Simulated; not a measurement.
Runs of the program on CsH. It takes space group Pm-3m (No. 221, cubic). Conventional cell: a = 3.818 Å, b = 3.818 Å, c = 3.818 Å, α = 90.00°, β = 90.00°, γ = 90.00°. Cs (site symmetry m-3m) is surrounded by 8 H at 3.31 Å. Around H (site symmetry m-3m) lie 8 Cs at 3.31 Å. The cell comes from a database or a generator and needn't be the stable form of this composition.

| task | level | potentials or basis | spin | cell | k mesh | cutoff (eV) | share of exact exchange | screening of exact exchange | basis error allowed | gap on the mesh (eV) | pressure (GPa) | relaxed volume (Å³/atom) |
| --- | --- | --- | --- | --- | --- | --- | --- | --- | --- | --- | --- | --- |
| relaxation of cell and atoms | LDA | all-electron LAPW, scalar-relativistic | off | relaxed | 5 × 5 × 5 | - | - | - | 0.001 eV/atom | 3.14 | 0.0 | 24.07 |
| band structure | PBEsol | all-electron LAPW, scalar-relativistic | off | as given | 7 × 7 × 7 | 100 | - | - | 0.001 eV/atom | - | (a) | - |
| single point | HSE(alpha, omega) | all-electron PAW datasets made for the crystal | off | as given | 4 × 4 × 4 | 340 | 0.25 | 0.6 1/A | - | (c) | 0.2 | - |
| band structure | LDA | all-electron LAPW, relativistic spinors | SOC, no magnetisation | as given | 5 × 5 × 5 | 99 | - | - | 0.001 eV/atom | - | -1.9 | - |
| single point | HSE(alpha, omega) | all-electron PAW datasets made for the crystal | off | as given | 4 × 4 × 4 | 340 | 0.25 | 0.3 1/A | - | 3.40 | 0.1 | - |
| band structure | LDA | all-electron LAPW, scalar-relativistic | off | as given | 5 × 5 × 5 | 99 | - | - | 0.001 eV/atom | - | -1.9 | - |
| single point | HSE(alpha, omega) | all-electron PAW datasets made for the crystal | off | as given | 4 × 4 × 4 | 340 | 0.25 | 0.2 1/A | - | (b) | 0.2 | - |
| single point | HSE(alpha, omega) | all-electron PAW datasets made for the crystal | off | as given | 4 × 4 × 4 | 340 | 0.25 | 0.15 1/A | - | 3.77 | 0.1 | - |
| single point | HSE(alpha, omega) | all-electron PAW datasets made for the crystal | off | as given | 4 × 4 × 4 | 340 | 0.25 | 0.1 1/A | - | 3.93 | 0.1 | - |
| relaxation of cell and atoms | LDA | all-electron LAPW, relativistic spinors | SOC, no magnetisation | relaxed | 5 × 5 × 5 | - | - | - | 0.001 eV/atom | 3.12 | 0.0 | 24.06 |
| single point | HSE(alpha, omega) | all-electron PAW datasets made for the crystal | off | as given | 4 × 4 × 4 | 340 | 0.25 | 0.4 1/A | - | 3.23 | 0.1 | - |
| band structure | LDA | all-electron LAPW, scalar-relativistic | off | as given | 7 × 7 × 7 | 99 | - | - | 0.001 eV/atom | - | -1.9 | - |

Alike in all rows: smearing fermi-dirac 0.05 eV.

**Question.** Estimate the missing entries.

**Answer.** (a) -0.9; (b) 3.63; (c) 2.99.

Caveats: spin-orbit coupling is left out, which moves the levels of the heavy elements (some runs); an odd mesh through Γ misses points on the zone boundary, where band edges often lie (some runs).

A k mesh can miss the band edges, and rows without SOC leave out spin-orbit coupling on Cs.

The runs don't all hold the same shells in valence.

Wall times with 2 atoms in the input: LDA band structure (2 runs), 2.7 to 5.8 s each; LDA cell relaxation, 4.9 s; PBEsol band structure, 5.3 s; LDA band structure with spin-orbit coupling, 20 s; LDA cell relaxation with spin-orbit coupling, 34 s; HSE(alpha single point (6 runs), 65 to 71 s each. They ran on one thread of Arm Neoverse V1 or Arm Neoverse V2. Launch command: `dft run input.yaml --threads 1 --pin off --max-ram 3072MiB --backend cpu --events-out ev --progress --plain --runs-dir out`. This isn't a like-for-like benchmark. The hosts were shared, so the times are rough. The program was a development build.
